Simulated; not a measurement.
A one-shot G0W0 calculation of a 4-atom cell of BN (P6_3/mmc) from a materials database with the program, at the level G0W0@PBE0 with 280 empty bands, a screening cutoff of 220 eV and a 9×9×4 mesh. The cell was relaxed beforehand with r2SCAN+rVV10.

```yaml
crystal:
  lattice:
    - [2.4991928495, 0.0, 0.0]
    - [-1.2495964247, 2.1643644966, 0.0]
    - [0.0, 0.0, 7.0040541075]
  atoms:
    - { symbol: B, position: [0.6666666667, 0.3333333333, 0.75] }
    - { symbol: B, position: [0.3333333333, 0.6666666667, 0.25] }
    - { symbol: "N", position: [0.0, 0.0, 0.75] }
    - { symbol: "N", position: [0.0, 0.0, 0.25] }
kpoints:
  mp_grid: { grid: [9, 9, 4] }
hamiltonian:
  xc: pbe0
scf:
  occupations: { method: fixed }
gw:
  n_empty_bands: 280
  ecut_chi: 220
  qp_bands: [v2, c2]
  qp_kpoints: band_edges
  screening: { model: contour_deformation }
```

Some lines of the output have been replaced by numbered gaps.
```
Pseudopotential: B, paw, valence charge 3, recommended cutoff 420 eV (normal)
Pseudopotential: N, paw, valence charge 5, recommended cutoff 420 eV (normal)
Functional definition: PBE0
Crystal: 4 atoms, lattice volume = 37.886 Å³
Basis set: ecut = 420 eV, 713 PW (Γ)
Bands: 12, of which v1, the nominal top of the filled ones, is band 8 counted from 1 (7 counted from 0)
Symmetry: 24 space group operations
Space group: P63/mmc (ITA 194)
k-points: 36 of 324
Exchange kernel: α = 0.2500, full range, Wigner–Seitz truncation, v(0) = 18156.8541 eV·Å³, q-mesh 9×9×4
hybrid outer 1: dexx = +8.836e-3 eV, tail = 1.89e-5 eV
hybrid outer 2: dexx = +7.449e-7 eV, tail = 1.15e-7 eV, Δε = 2.15e-3 eV
hybrid SCF converged: 2 outer / 9 inner (+2 warm-up)
Free energy (F): -1085.245717 eV
Fermi energy:    3.493183 eV
--- Band table (eV; the first three rows and the last of 36) ---
  k-point 0: bands = […, -3.5743, -1.8125, 1.4648, 1.4648, 1.4838, 1.4838, 9.8680, 15.0167]
  k-point 1: bands = […, -3.3534, -2.1188, 1.4668, 1.4668, 1.4805, 1.4805, 10.5048, 13.9754]
  k-point 2: bands = […, -2.7771, -2.7771, 1.4736, 1.4736, 1.4736, 1.4736, 12.0997, 12.0997]
  k-point 35: bands = […, -5.6733, -5.6733, -4.9510, -4.9510, 3.0620, 3.0620, 9.8808, 9.8808]
--- G₀W₀: contour deformation, 6 samples at zero and on the imaginary axis and 2 off it, 324 q-points, 280 empty bands' worth ---
    ik  band        ε_KS         Σx   Σc(E_QP)       V_xc       Z   E_QP_lin       E_QP  E_QP is
     0     7      1.4838   -23.6910     2.5630   -20.6229  0.8290     0.9772     0.9788  root
     0     8      1.4838   -23.6910     2.5630   -20.6229  0.8290     0.9772     0.9788  root
     0     9      9.8680    -4.2203    -3.5324    -7.5322  0.8722     9.6478     9.6475  root
     0    10     15.0167    -6.6137    -4.5407   -11.2245  0.8223    15.0869    15.0869  root
     2     7      1.4736   -23.6822     2.5637   -20.6126  0.8290     0.9660     0.9676  root
     2     8      1.4736   -23.6822     2.5637   -20.6126  0.8290     0.9660     0.9676  root
     2     9     12.0997    -5.3151    -3.8818    -9.1035  0.8561    12.0064    12.0064  root
     2    10     12.0997    -5.3151    -3.8818    -9.1035  0.8561    12.0064    12.0064  root
     3     7      0.9839   -23.5627     2.6440   -20.4063  0.8270     0.4697     0.4715  root
     3     8      1.0090   -23.5886     2.6416   -20.4376  0.8270     0.4979     0.4996  root
     3     9     10.3060    -4.1852    -3.5559    -7.5266  0.8712    10.0919    10.0916  root
     3    10     14.9338    -6.9708    -4.5932   -11.6716  0.8189    15.0416    15.0415  root
     5     7      0.9964   -23.5757     2.6428   -20.4220  0.8270     0.4838     0.4855  root
     5     8      0.9964   -23.5757     2.6428   -20.4220  0.8270     0.4838     0.4855  root
     5     9     12.4353    -5.3629    -3.9066    -9.1878  0.8543    12.3537    12.3536  root
     5    10     12.4353    -5.3629    -3.9066    -9.1878  0.8543    12.3537    12.3536  root
    12     7      1.2604   -19.3564     2.2831   -16.5861  0.8161     0.7712     0.7731  root
    12     8      2.3180   -20.3299     2.0956   -17.8521  0.8180     1.9347     1.9358  root
    12     9      9.4254    -6.2086    -3.7957   -10.1270  0.8543     9.5482     9.5481  root
    12    10     11.5228    -6.6777    -4.5331   -11.5008  0.8360    11.8135    11.8128  root
    13     7  [1]
    13     8      2.1494   -20.1561     2.1255   -17.6297  0.8179     1.7473     1.7485  root
    13     9      9.6538    -6.2147    -3.8624   -10.2129  0.8530     9.7898     9.7897  root
    13    10     11.0868    -6.4819    -4.3402   -11.0638  0.8413    11.3288    11.3283  root
    24     7      1.7979   -19.7540     2.2110   -17.0729  0.8181     1.3262     1.3279  root
    24     8      2.7370   -20.5262     2.0194   -18.1400  0.8196     2.3693     2.3702  root
    24     9  [2]
    24    10     11.0849    -6.4900    -4.4821   -11.2510  0.8386    11.3644    11.3639  root
    25     7      1.9257   -19.8507     2.1856   -17.2082  0.8184     1.4671     1.4687  root
    25     8      2.5885   -20.3943     2.0507   -17.9594  0.8195     2.2033     2.2043  root
    25     9      9.3393    -5.9060    -3.8699    -9.9057  0.8548     9.4691     9.4690  root
    25    10  [3]
    26     7      2.2469   -20.1048     2.1210   -17.5608  0.8190     1.8227     1.8240  root
    26     8      2.2469   -20.1048     2.1210   -17.5608  0.8190     1.8227     1.8240  root
    26     9      9.9564    -6.0353    -4.0597   -10.2685  0.8503    10.1300    10.1298  root
    26    10      9.9564    -6.0353    -4.0597   -10.2685  0.8503    10.1300    10.1298  root
  […]
```

The points are ik 0 = (0, 0, 0) (Γ), ik 2 = (0, 0, -1/2), ik 3 = (0, 0.111, 0), ik 5 = (0, 0.111, -1/2), ik 12 = (0, 0.444, 0), ik 13 = (0, 0.444, 1/4), ik 24 = (0.111, 0.444, 0), ik 25 = (0.111, 0.444, 1/4), ik 26 = (0.111, 0.444, -1/2), ik 30 = (0.222, 1/3, 0), ik 31 = (0.222, 1/3, 1/4), ik 32 = (0.222, 1/3, -1/2); band 8 is the last filled one.

Q: Give the withheld lines. They hold quasiparticle rows.

A:
```
[1]
    13     7      1.4029   -19.4742     2.2577   -16.7421  0.8165     0.9267     0.9285  root
[2]
    24     9      9.1109    -5.8788    -3.8029    -9.7968  0.8563     9.2260     9.2260  root
[3]
    25    10     10.7089    -6.3002    -4.3254   -10.8644  0.8431    10.9480    10.9476  root
```
Only the leading digits can be foreseen; the rest is this run's record.

Q: What wall time did it need on 1 × NVIDIA H100 80GB HBM3 with 4 threads of AMD EPYC 7R13 Processor (Zen 3), on a shared host, load about 2.4 per core, and how much host memory at the peak?

A: About 110 s, with a peak of 2.4 GiB.

Spin-unpolarised throughout; all numbers are computed.
